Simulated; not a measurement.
The system is Ni3Pt.

```
Pt Ni
1.0
     3.62457    0.00000    0.00000
     0.00000    3.62457    0.00000
     0.00000    0.00000    3.62457
Pt Ni
1 3
Direct
  0.00000 0.00000 0.00000
  0.50000 0.50000 0.00000
  0.00000 0.50000 0.50000
  0.50000 0.00000 0.50000
```

The cell comes from a database or a generator and needn't be the stable form of this composition.

Base run:

```yaml
Program: an electronic-structure code
Functional: PBEsol
Potentials_or_basis: built-in PAW
Cutoff: "420 eV (not typed: the program's choice for these potentials)"
k_mesh: 7 × 7 × 7
Occupations: fermi-dirac, width 0.05 eV
Spin: no spin polarisation
```

Its results: band gap on the k mesh none (metal or under the smearing width); pressure -6.6 GPa.

**Question.** The run is repeated on the same cell with these changes: spin from no spin polarisation to collinear spin, antiferromagnetic start. What comes out?

**Answer.** Band gap on the k mesh none (metal or under the smearing width); pressure -5.0 GPa; net moment 2.08 μB per cell; site moments Pt +0.29; Ni +0.63 μB.

Caveats: the PAW data sets come from PBE, with cores solved anew for the run's functional, which leaves a small shift of forces and pressure; the starting moments weren't kept (some runs).

Time and hardware: of two timed runs behind this (PBEsol single point; inputs of 4 atoms), the shorter needed 3.5 s of wall time and the longer 27 s, on 2 threads of Intel Xeon at 2.5 GHz (Skylake/Cascade Lake). The hosts were shared, so the times are rough. The program was a development build.
